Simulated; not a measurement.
**LuH2, relaxed from a ThH2-type start to space group Fm-3m (read at 0.02 Å)**

**What was measured.** A cell as deposited of cubic LuH2 (space group Fm-3m), temperature not stated, from the Crystallography Open Database (1963), has a = 5.033 Å and 10.62 Å³/atom.

Computed with an electronic-structure code (plane waves, PAW, 420 eV cutoff): PBE, scalar-relativistic, no spin polarisation, 14×14×14 k-mesh, Gaussian smearing of 0.05 eV. The datasets are the program's generated set soft_2.

```
Lu H
1.0
    -1.77463    1.77463    2.50971
     1.77463   -1.77463    2.50971
     1.77463    1.77463   -2.50971
Lu H
1 2
Direct
  0.00000 0.00000 0.00000
  0.75000 0.25000 0.50000
  0.25000 0.75000 0.50000
```

The start was a prototype's sites filled with these elements; the Crystallography Open Database holds the compound in this structure.

The geometry was relaxed with PBE and stays fixed; the gap of the first row includes a band path, the others are on their meshes. A negative pressure means that the level wants a smaller cell.

| level | k-mesh | gap (eV) | P (GPa) | f electrons (Löwdin) | rough cost (core-min) |
| --- | --- | --- | --- | --- | --- |
| PBE | 14×14×14 | metal | 0.0 | 13.99 | – |

Task: One more run on this cell gave a gap of zero (metallic), a pressure of -0.4 GPa. Which level was it?
A. PBE with spin–orbit coupling (14×14×14)
B. PBEsol (14×14×14)
C. r²SCAN (14×14×14, 500 eV)
D. LDA (14×14×14)

Result: A.

Task: One more run on this cell gave a gap of zero (metallic), a pressure of -6.1 GPa. Which level was it?
A. LDA (14×14×14)
B. r²SCAN (14×14×14, 500 eV)
C. PBE with spin–orbit coupling (14×14×14)
D. PBEsol (14×14×14)

Result: A.

The levels offered and not asked for:
```json
{"level": "PBEsol", "k-mesh": "14×14×14", "gap (eV)": "metal", "P (GPa)": "-3.4", "f electrons (Löwdin)": "13.99", "rough cost (core-min)": "0.08"}
{"level": "r²SCAN", "k-mesh": "14×14×14, 500 eV", "gap (eV)": "metal", "P (GPa)": "-1.5", "f electrons (Löwdin)": "13.99", "rough cost (core-min)": "0.19"}
```

**Why the levels differ.**

To first order a pressure P at this geometry moves the equilibrium volume by ΔV/V ≈ P/B0, with B0 = 91 GPa from PBE's equation of state: PBE with spin–orbit coupling −0.35/91.4 = −0.4 %, about 10.5 Å³/atom; r²SCAN −1.51/91.4 = −1.6 %, about 10.4 Å³/atom; PBEsol −3.38/91.4 = −3.7 %, about 10.1 Å³/atom; LDA −6.13/91.4 = −6.7 %, about 9.8 Å³/atom (from 10.54). These are estimates, not relaxations, and those over 6 % overshoot where the cell shrinks, since it stiffens.

The database's cell has 10.62 Å³/atom; among these estimates PBE comes closest.

The pressures rise from LDA over PBEsol to PBE. The gradient terms favour an uneven density and so weaken the binding; PBEsol's are smaller than PBE's, and LDA has none.

**Comparison.** The computed cell (5.019 Å, 10.54 Å³/atom) differs from the database's by −0.8 % in volume, about −0.3 % in length. PBE more often overestimates volumes; a smaller cell is partly the thermal expansion and zero-point motion that the static lattice lacks, roughly 1.3 to 3.2 % in volume at 300 K (room temperature assumed) by Grüneisen's rule, γ·3k_BT/(B0·V0) with γ of 1 to 2.5.

The cell is a metal with an odd number of electrons, and spin polarisation wasn't tried.

Pressures are a third of the stress tensor's trace; costs are rough, on shared cores (Arm Neoverse V1).
